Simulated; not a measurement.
Wanted: the native input for a run.

* Task: relaxation of cell and atoms
* Functional: revPBE
* Dispersion: D3(BJ)
* Potentials or basis: built-in PAW
* Cutoff: 420 eV (not typed: the program's choice for these potentials)
* k mesh: 7 × 7 × 4
* Occupations: fermi-dirac, width 0.05 eV
* Spin: collinear spin, ferromagnetic start
* Starting moments: [7.0, 0.0, 0.0, 0.0, 0.0] μB

The system is EuZn2As2.

```xyz
5
Lattice="4.2070 0.0000 0.0000 -2.1035 3.6434 0.0000 0.0000 0.0000 7.0876" Properties=species:S:1:pos:R:3 pbc="T T T"
Eu    0.0000    0.0000    0.0000
As    0.0000    2.4289    1.8920
As    2.1035    1.2145    5.1956
Zn    0.0000    2.4289    4.4829
Zn    2.1035    1.2145    2.6047
```

The cell is a database's computed one.

One way to write it, as run:

input.yaml

```yaml
crystal:
  lattice:
    - [4.2070070711, 0.0, 0.0]
    - [-2.1035035355, 3.6433749974, 0.0]
    - [0.0, 0.0, 7.0875974526]
  atoms:
    - { symbol: Eu, position: [0.0, 0.0, 0.0], spin: 7.0 }
    - { symbol: As, position: [0.3333333333, 0.6666666667, 0.26694687] }
    - { symbol: As, position: [0.6666666667, 0.3333333333, 0.73305313] }
    - { symbol: Zn, position: [0.3333333333, 0.6666666667, 0.63249327] }
    - { symbol: Zn, position: [0.6666666667, 0.3333333333, 0.36750673] }
hamiltonian:
  xc: revpbe
  pseudopotentials: { kind: paw }
  dispersion: d3bj
magnetization:
  spin_polarized: true
kpoints:
  mp_grid: { grid: [7, 7, 4] }
scf:
  occupations: { method: fermi_dirac, width: 0.05 }
output:
  forces: true
  stress: true
  write_density: true
  write_potential: true
  elf: true
  volumetric_format: npy
relax:
  f_tol: 0.01
  max_steps: 40
  cell: { stress_tol: 0.05 }
```

Potentials or basis: built-in PAW.

Run with:

```sh
$ dft run input.yaml --threads 2 --pin off --max-ram 5632MiB --backend cpu --events-out ev --progress --plain --runs-dir out
```

Results of the run:

```yaml
Relaxed_volume: 20.57 Å³/atom
Relaxed_cell: a = 4.159 Å, b = 4.159 Å, c = 6.866 Å, α = 90.00°, β = 90.00°, γ = 120.00°
Space_group_after_relaxing_to_0.05_Å: P-3m1 (No. 164)
Energy_gained_by_relaxing: 13.3 meV/atom
Ionic_steps: 6
Pressure_after_relaxing: 0.0 GPa
Largest_force_after_relaxing: 0.004 eV/Å
Band_gap_on_the_k_mesh: none (metal or under the smearing width)
Net_moment: 6.97 μB per cell
Absolute_moment: 7.12 μB per cell
Site_moments: Eu +6.73; As -0.02; Zn +0.00 μB
```

Caveat: the plane-wave basis is chosen anew once the cell has moved, so the energies of steps on either side of that aren't comparable; spin-orbit coupling is left out, which moves the levels of the heavy elements; a cell with one magnetic atom can't hold antiferromagnetic order, which such compounds often take; without U or exact exchange the f levels are misplaced, which can close gaps and shift moments and volumes; pairwise dispersion overbinds metals, which lowers pressure and volume; the PAW data sets come from PBE, with cores solved anew for the run's functional, which leaves a small shift of forces and pressure.

Run time: 68 s on 2 threads of Arm Neoverse V2, on a shared host, peak memory 0.59 GiB.
